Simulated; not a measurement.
**Sn₂Ir under pressure**

These are results of an electronic-structure code, DFT PBE, scalar-relativistic, plane waves, PAW, not measurements. Settings: 420 eV cutoff, 12×12×12 k-mesh, Gaussian smearing of 0.10 eV, no spin polarisation.

Reference structure (relaxed):

```xyz
3
Lattice="0.0000 3.2180 3.2180 3.2180 0.0000 3.2180 3.2180 3.2180 0.0000" Properties=species:S:1:pos:R:3 pbc="T T T"
Sn    1.6090    1.6090    1.6090
Sn    4.8270    4.8270    4.8270
Ir    0.0000    0.0000    0.0000
```

Cell and atoms are relaxed at each pressure within the symmetry of the start, at zero temperature, so transitions that lower the symmetry aren't seen. The k-mesh given is that at zero pressure and may differ at others.

Spin–orbit coupling is left out, which can shift energies with elements as heavy as these.

Give the structure at 4 GPa.

```xyz
3
Lattice="0.0000 3.1820 3.1820 3.1820 0.0000 3.1820 3.1820 3.1820 0.0000" Properties=species:S:1:pos:R:3 pbc="T T T"
Sn    1.5910    1.5910    1.5910
Sn    4.7730    4.7730    4.7730
Ir    0.0000    0.0000    0.0000
```
Symmetry: Fm-3m, No. 225, cubic system. Conventional cell: a = 6.364 Å, b = 6.364 Å, c = 6.364 Å, α = 90.00°, β = 90.00°, γ = 90.00°. Sn (site symmetry -43m) is surrounded by 4 Ir at 2.76 Å. Ir (site symmetry m-3m) has 8 Sn at 2.76 Å as nearest neighbours.

Cost: 8 of the runs behind this (inputs of 3 atoms) needed 15 to 40 s of wall time each (median 27 s), on one thread of Arm Neoverse V1 (where recorded). Among them: PBE cell relaxation, 40 s. Launch command of the longest: `dft run input.yaml --threads 1 --pin off --max-ram 2560MiB --backend cpu --events-out ev --progress --plain --runs-dir out`. Some hosts were shared with other jobs. The program was a development build.
